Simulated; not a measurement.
ClF₃: 35Cl nuclear quadrupole resonance

Cell: a Materials Project structure (computed, not necessarily an observed phase), atoms as given.

Space group Pnma (No. 62); a = 8.5735, b = 6.0524, c = 4.3968 Å.

```csv
site,Wyckoff,site symmetry,x,y,z
Cl,4c,.m.,0.1603,0.7500,0.6147
F5,4c,.m.,0.0440,0.7500,0.9033
F6,8d,1,0.8470,0.9639,0.3686
```

One atom of each set is listed.

Computed with an electronic-structure code: DFT, PBE, plane waves and PAW, scalar-relativistic, 420 eV cutoff, Γ-centred 4×5×7 k-points, Fermi–Dirac smearing 0.05 eV.

35Cl: I = 3/2, Q = -81.12 mb (year-2017 value). Static lattice, zero field.

Problem. Predict the zero-field 35Cl lines of each site.

Solution. For I = 3/2 there is one line, ν = (|C_Q|/2)(1 + η²/3)^½.

```tsv
site	atoms	V_zz (10²¹ V/m²)	C_Q (MHz)	η	line frequencies (MHz)
Cl	4	-73.1	143	0.06	71.8
```

Problem. And for 37Cl (I = 3/2, Q = -63.93 mb) on Cl?

Solution. C_Q scales with Q to 113 MHz, with lines at 56.6 MHz.

At Cl V_zz stands upright on the plane through its three neighbours (within 1°).

At this cell the principal stresses reach 5 GPa in size with PBE, which can matter for small gradients. The largest force is 0.5 eV/Å, so the atoms aren't at the calculated equilibrium and relaxing them would move these values.

The run behind this (16 atoms in its input) took 47 s of wall time on one thread of Arm Neoverse V1. The command was `dft run input.yaml --threads 1 --pin off --max-ram 2560MiB --backend cpu --events-out ev --progress --plain --runs-dir out`. The host was shared with other jobs. The program was a development build.
